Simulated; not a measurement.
SrAs2Ru2:

```
Ru Sr As
1.0
    -2.08740    2.08740    5.70048
     2.08740   -2.08740    5.70048
     2.08740    2.08740   -5.70048
Ru Sr As
2 1 2
Direct
  0.75000 0.25000 0.50000
  0.25000 0.75000 0.50000
  0.00000 0.00000 0.00000
  0.35678 0.35678 0.00000
  0.64322 0.64322 0.00000
```

The cell is a database's computed one.

| Quantity | Value |
| --- | --- |
| Program | unnamed code |
| Task | relaxation of cell and atoms |
| Functional | BLYP |
| Dispersion | D4 |
| Potentials or basis | built-in PAW |
| Cutoff | 420 eV (not typed: the program's choice for these potentials) |
| k mesh | 9 × 9 × 9 |
| Occupations | fermi-dirac, width 0.05 eV |
| Spin | no spin polarisation |

At the start: volume 19.87 Å³/atom.

Q: Where does the relaxation end?

A: It ends after 6 steps and the volume is 19.92 Å³/atom (+0.2 %); space group I4/mmm (No. 139, to 0.05 Å).

Step by step:
```csv
step,energy change (eV),largest force (eV/Å),volume (Å³)
1,0.0000,0.6944,99.35
2,-0.0366,0.1748,99.41
3,-0.0391,0.0098,99.94
4,-0.0394,0.0009,99.71
5,-0.0394,0.0016,99.60
6,-0.0395,0.0016,99.60
```

Final structure:
```
CELL_PARAMETERS angstrom
-2.10602 2.10602 5.61400
2.10602 -2.10602 5.61400
2.10602 2.10602 -5.61400
ATOMIC_POSITIONS crystal
Ru 0.75000 0.25000 0.50000
Ru 0.25000 0.75000 0.50000
Sr 0.00000 0.00000 0.00000
As 0.36063 0.36063 0.00000
As 0.63937 0.63937 0.00000
```

Caveat: the plane-wave basis is chosen anew once the cell has moved, so the energies of steps on either side of that aren't comparable; the PAW data sets come from PBE, with cores solved anew for the run's functional, which leaves a small shift of forces and pressure.

The BLYP+D4 cell relaxation behind this (5 atoms in its input) needed 23 s on 2 threads of Intel Xeon 6975P-C (Granite Rapids), with a peak memory of 0.62 GiB. Launch command: `dft run input.yaml --threads 2 --pin off --max-ram 5632MiB --backend cpu --events-out ev --progress --plain --runs-dir out`. The host was shared with other jobs. The program was a development build.
